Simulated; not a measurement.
A sound run on CrWN2 (R3m), volume scaled by 0.82 (DFT, LDA, PAW with the program's default frozen-core files, scalar-relativistic):

```yaml
crystal:
  lattice:
    - [1.3370215646, 0.7719297602, 4.9884035219]
    - [-1.3370215646, 0.7719297602, 4.9884035219]
    - [0.0, -1.5438595205, 4.9884035219]
  atoms:
    - { symbol: Cr, position: [0.167906, 0.167906, 0.167906], spin: 3.0 }
    - { symbol: W, position: [0.001612, 0.001612, 0.001612] }
    - { symbol: "N", position: [0.583049, 0.583049, 0.583049] }
    - { symbol: "N", position: [0.752632, 0.752632, 0.752632] }
magnetization:
  spin_polarized: true
kpoints:
  mp_grid: { grid: [12, 12, 12] }
scf:
  occupations: { method: fermi_dirac, width: 0.03 }
  lower_state_search: "off"
hamiltonian:
  xc: lda
  pseudopotentials: { kind: paw }
output:
  forces: true
  stress: true
  eigenvalues: true
  populations: true
  write_density: true
  write_potential: true
  elf: true
  volumetric_format: npy
```

It converged in 17 iterations. The moments died out: the run ends unmagnetised. Pressure 79.08 GPa.

The input is then changed, output keys apart:

```diff
-  occupations: { method: fermi_dirac, width: 0.03 }
+  occupations: { method: methfessel_paxton, width: 0.001 }
+  mixing: { preconditioner: kerker }
+basis:
+  ecutwfc: "36.7 Ry"
```

Problem. What happens?

Solution. The calculation finished and met its thresholds. Free energy -14201.7527 eV against -14201.7409 eV (not comparable, since the functional, the files or the filling changed), cell moment 0.05 μB, pressure 79.07 GPa.
```
basis.fft_grid_basis auto: the FFT boxes are laid along the combinations [[1, 0, -1], [0, 1, -1], [0, 0, 1]] of the cell's own vectors, 2.674, 2.674 and 5.222 Å long. The dense box has 20×20×40 points. Along the cell's own vectors, as sized, it would have 40×40×40, 4.00 times as many. Of the 6 symmetry operations that the crystal satisfies within crystal.symmetry.tolerance (time reversal apart; of …
Engine: dft
Pseudopotentials: kind: paw
Pseudopotential: Cr, paw, valence charge 14, recommended cutoff 420 eV (normal), Cr.paw
Pseudopotential: W, paw, valence charge 14, recommended cutoff 420 eV (normal), W.paw
Pseudopotential: N, paw, valence charge 5, recommended cutoff 420 eV (normal), N.paw
Functional definition: SPW92
  exchange = slater_x
  correlation = pw_c
Crystal: 4 atoms, lattice volume = 30.891 Å³
Basis set: ecut = 499.3289376138798 eV, 793 PW (Γ), FFT grids on a1−a3, a2−a3, a3
Bands: 25, of which v1, the nominal top of the filled ones, is band 19 counted from 1 (18 counted from 0)
Symmetry: 6 space group operations
Space group: R3m (ITA 160), of the structure as read, at distance tolerance 3.1e-5 Å
Magnetic group: BNS 160.65 (UNI 1295), of the structure as read, at distance tolerance 3.1e-5 Å
k-points: 189 of 1728 (time reversal used)
Non-local potential: Cr, projectors of the file, l = 0: 3, l = 1: 2, l = 2: 3, l = 3: 1
[...]
--- Stress (GPa, compression-positive) ---
       77.139313       0.000000      -0.000000
        0.000000      77.139313      -0.000000
       -0.000000      -0.000000      82.933234
  P = ⅓ Tr σ = 79.0706 GPa (790.706 kbar)
--- Band table (eV; the first three rows and the last of 378) ---
  k-point 0 ↑: bands = ["-50.1533", "-46.4410", "-18.5063", "-17.8956", "-17.8956", "-14.9695", "-13.7632", "-13.7632", "4.9626", "8.8502", "13.5551", "18.9453", "18.9453", "19.0359", "19.0359", "20.2259", "21.5623", "24.2122", "24.2122", "25.4014", "25.4014", "26.1345", "26.9876", "26.9876", "29.1783"]
  k-point 1 ↑: bands = ["-50.1413", "-46.4355", "-18.4961", "-17.9331", "-17.9038", "-14.9461", "-13.9040", "-13.7925", "5.1700", "8.7527", "13.8119", "18.5134", "18.8456", "18.9031", "19.2203", "20.3065", "21.1116", "24.0030", "24.2522", "25.1286", "25.6802", "26.1456", "27.2622", "27.2887", "29.1276"]
  k-point 2 ↑: bands = ["-50.1085", "-46.4203", "-18.4682", "-18.0350", "-17.9262", "-14.8809", "-14.2758", "-13.8719", "5.7398", "8.4929", "14.4410", "17.6339", "18.4744", "18.6805", "19.5330", "19.9586", "20.8967", "23.3447", "24.4059", "24.8553", "25.6073", "26.7262", "27.8490", "27.9085", "29.2787"]
  k-point 188 ↓: bands = ["-50.1524", "-46.3971", "-18.4081", "-17.8507", "-17.8507", "-15.0589", "-13.7620", "-13.7620", "5.8971", "7.2775", "15.6277", "17.6672", "18.1517", "18.1517", "20.5582", "20.5582", "23.2038", "23.2038", "23.5179", "24.4028", "24.4028", "25.0058", "28.4199", "28.4199", "29.5692"]
--- Löwdin populations: 4 sites ---
  site symbol       q [e]    m [muB]
     0     Cr     13.4682     0.0449
     1      W     13.1962     0.0010
     2      N      5.6125     0.0026
     3      N      5.5662     0.0012
  spilling = 0.004127 (of n_electrons = 38.000000)
```

Of two timed runs behind this (inputs of 4 atoms), the shorter took 24 s of wall time and the longer 27 s, on 2 threads of Intel Xeon Platinum 8488C (Sapphire Rapids). Launch command: `dft run input.yaml --threads 2 --pin off --max-ram 6144MiB --backend cpu --events-out ev --progress --plain --runs-dir out`. The hosts were shared, so the times are rough. The program was a development build.
